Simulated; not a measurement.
## VIr (Cmmm): electronic heat capacity and spin susceptibility from the density of states

Computed with an electronic-structure code, DFT PBE, scalar-relativistic, plane waves, PAW.

Cutoff 420 eV; k points 10×10×14 on the computed 4-atom cell (Γ-centred); Gaussian smearing, width 0.10 eV; no spin polarisation.

Relaxed cell: Cmmm, a = 5.819 Å, b = 6.753 Å, c = 2.813 Å, α = 90.00°, β = 90.00°, γ = 90.00°, 4 atoms in the primitive cell. Whether it is the stable form of this composition wasn't checked.

The density of states at the Fermi level is 2.526 states/eV in the cell of 4 atoms (2 formula units; both spins, tetrahedra on a 15×15×21 mesh).

Task: What Sommerfeld coefficient and Pauli susceptibility does this give?

Result: Per formula unit N(E_F) = 1.263 states/eV. γ = (π²/3) k_B² N(E_F) N_A = 2.357 mJ/(mol K²) per state/eV, so γ = 3.0 mJ/(mol K²), a mole of formula units. χ_P = μ_B² N(E_F) N_A = 3.23×10⁻⁵ emu/mol per state/eV gives 4.1×10⁻⁵ emu/mol. This is the bare band result: a measured γ of the same phase is as a rule larger by a factor 1 + λ from phonons and spin fluctuations, the spin part of χ is larger by the Stoner factor, and a measured χ also holds orbital and core terms. N(E_F) at one energy is sensitive to the mesh where the density of states has sharp peaks.

Spin-orbit coupling is left out, which matters for the bands of heavy elements.

A ferromagnetic start lost its moments in a first run, so spin was left out; other magnetic orders weren't tried.

Cost: the PBE single point behind this (4 atoms in its input) took 1.8 min of wall time on one thread (processor not recorded). The program was a development build.
